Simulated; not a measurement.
TlFe2S2:

```
Tl Fe S
1.0
    -1.81301    1.81301    7.26446
     1.81301   -1.81301    7.26446
     1.81301    1.81301   -7.26446
Tl Fe S
1 2 2
Direct
  0.00000 0.00000 0.00000
  0.25000 0.75000 0.50000
  0.75000 0.25000 0.50000
  0.35272 0.35272 0.00000
  0.64728 0.64728 0.00000
```

The cell comes from a database or a generator and needn't be the stable form of this composition.

Base run:

```yaml
Program: an electronic-structure code
Functional: PBE
Potentials_or_basis: built-in PAW
Cutoff: "420 eV (not typed: the program's choice for these potentials)"
k_mesh: 9 × 9 × 9
Occupations: fermi-dirac, width 0.05 eV
Spin: collinear spin, ferromagnetic start
Starting_moments: "[0.0, 2.25, 2.25, 0.0, 0.0] μB"
Fixed_moment: 4.5 μB
```

Its results: pressure -3.4 GPa; site moments Tl +0.06; Fe +2.10; S +0.01 μB; largest force 0.784 eV/Å.

Task: The run is repeated on the same cell with these changes: fixed moment from 4.5 μB to 7.5 μB; moments at the start from [0.0, 2.25, 2.25, 0.0, 0.0] to [0.0, 3.75, 3.75, 0.0, 0.0]. What comes out?

Result: Pressure 5.7 GPa; site moments Tl +0.14; Fe +3.08; S +0.25 μB; largest force 0.167 eV/Å.

Caveats: the total moment is fixed, so each spin has its own Fermi level; only a ferromagnetic start was run, and an antiferromagnetic order may lie lower in energy; the thresholds are loose for stress.

Time and hardware: of two timed runs behind this (PBE single point; inputs of 5 atoms), the shorter took 17 s of wall time and the longer 31 s, on 2 threads of Arm Neoverse V1. Launch command: `dft run input.yaml --threads 2 --pin off --max-ram 5632MiB --backend cpu --events-out ev --progress --plain --runs-dir out`. The hosts were shared, and the program was a development build.
